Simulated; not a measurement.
TiFe under strain

Theory: DFT PBEsol, scalar-relativistic, plane waves, PAW. Run with 420 eV cutoff, 18×18×18 k-mesh, Gaussian smearing of 0.10 eV, no spin polarisation.

The relaxed crystal:

```
CELL_PARAMETERS angstrom
2.91635 0.00000 0.00000
0.00000 2.91635 0.00000
0.00000 0.00000 2.91635
ATOMIC_POSITIONS crystal
Ti 0.50000 0.50000 0.50000
Fe 0.00000 0.00000 0.00000
```

Deformation: all cell vectors scaled alike, the atoms relaxed, all within the symmetry that the strain leaves. Energies are extrapolated to zero smearing.

```tsv
strain (%)	ΔE (meV/atom)	a (Å)	b (Å)	c (Å)
-3.0	72.2	2.829	2.829	2.829
-2.0	31.1	2.858	2.858	2.858
-1.0	7.5	2.887	2.887	2.887
+0.0	0.0	2.916	2.916	2.916
+1.0	7.1	2.946	2.946	2.946
+2.0	27.5	2.975	2.975	2.975
+3.0	60.1	3.004	3.004	3.004
```

Task: What stiffness (1/V) d²E/dε² at zero strain does a cubic fit over all points give?

Result: A cubic fit gives (1/V) d²E/dε² = 1900 GPa at zero strain (nine times the bulk modulus at fixed shape).

Timing: 7 of the runs behind this (PBEsol single point; inputs of 2 atoms) took 4.9 to 6.9 s of wall time each (median 5 s), on one thread of Arm Neoverse V1. The hosts were shared with other jobs. The program was a development build.
